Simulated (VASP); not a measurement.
Runs of VASP 6.6.1 on LaMg. It takes space group Pm-3m (No. 221, cubic). The conventional cell has a = 3.906 Å, b = 3.906 Å, c = 3.906 Å, α = 90.00°, β = 90.00°, γ = 90.00°. La (site symmetry m-3m) has 8 Mg at 3.38 Å as nearest neighbours. Around Mg (site symmetry m-3m) lie 8 La at 3.38 Å. 

```tsv
task	cell	cutoff (eV)	smearing	ions in elastic constants	gap on the mesh (eV)	pressure (GPa)	relaxed volume (Å³/atom)
relaxation of cell and atoms	relaxed from: cell and atoms relaxed tightly for response	600	fermi-dirac 0.15 eV	-	none	0.0	(a)
single point	Pm-3m, 29.79 Å³/atom	520	gaussian 0.1 eV	-	none	0.0	-
relaxation of cell and atoms	relaxed	600	gaussian 0.1 eV	-	none	0.0	29.83
single point	cell and atoms relaxed tightly for response	520	fermi-dirac 0.15 eV	-	none	0.0	-
```

Alike in all rows: level PBEsol; potentials or basis VASP PAW PBE potentials, release 64 (La, Mg); no spin polarisation; k mesh 10 × 10 × 10.

Question: Estimate the missing entries.

Answer: (a) 30.04.

Caveats: the PAW data sets were made with another functional, which shifts forces and pressure a little.

A k mesh can miss the band edges, and the runs leave out spin-orbit coupling on La.

A gap of «none» marks a metal or a gap under the smearing width.

Wall time of the runs with 2 atoms in the input: PBEsol single point (2 runs), 71 s to 2.4 min each; PBEsol cell relaxation (2 runs), 2.2 to 6.5 min each. They ran on one MPI rank of AMD EPYC 7R43 (Zen 3). Launch command: `mpirun -np 1 vasp_std > vasp.out`. Each time covers all that its run computed. The hosts were shared with other jobs, which can slow a run.
